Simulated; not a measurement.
**How the field gradients follow the size of the cell in CeSiO4**

Reference cell: a COD entry, its atoms then relaxed with PBE in this cell.

Space group I4_1/amd:1 (No. 141); a = 6.9564, c = 6.1953 Å.

```csv
site,Wyckoff,site symmetry,x,y,z
Ce,4a,-4m2,0.0000,0.5000,0.2500
Si,4b,-4m2,0.5000,0.0000,0.2500
O,16h,.m.,0.5000,0.3194,0.8312
```

One atom of each set is listed; the run and its k-mesh use a cell of 12 atoms with edges of 5.81, 5.81, 5.81 Å.

Method: Kohn–Sham DFT, PBE, plane waves and PAW, scalar-relativistic, 420 eV cutoff, Γ-centred 5×5×5 k-points, Fermi–Dirac smearing 0.02 eV.

The cell is scaled uniformly, and the ions keep their fractional positions.

```tsv
V/V₀	Ce V_zz (η)	Si V_zz (η)	O V_zz (η)
1.00	-0.054 (0.00)	-1.81 (0.00)	4.19 (0.54)
1.01	?	?	?
1.04	-0.12 (0.00)	-1.71 (0.00)	4.61 (0.56)
```

Q: Fill in the row for V/V₀ = 1.01 (V_zz in 10²¹ V/m²).

A: Ce: -0.065 (0.00), Si: -1.78 (0.00), O: 4.30 (0.55). Logarithmic slopes d ln|V_zz|/d ln V over the series: Ce 20.4, Si -1.5, O 2.5. Point charges on a uniformly scaled lattice would give −1; charge that moves in the bonds makes the difference. Slopes far above 3 in size belong to small values that are left over from large contributions.

The atoms aren't relaxed in the scaled cells (forces up to 0.38 eV/Å): every bond scales with the cell, where a real crystal would keep its stiff bonds nearly fixed.

At this cell the PBE pressure is 7 GPa, so with PBE the cell would grow if it were relaxed. Without spin–orbit coupling the gradients at and beside Ce can be off by some per cent, at some sites by more.

Timing: 3 timed runs behind this (inputs of 12 atoms) needed 17 to 38 s of wall time each, on one thread of Arm Neoverse V2. Launch command: `dft run input.yaml --threads 1 --pin off --max-ram 2560MiB --backend cpu --events-out ev --progress --plain --runs-dir out`. The hosts were shared, so the times are rough. The program was a development build.
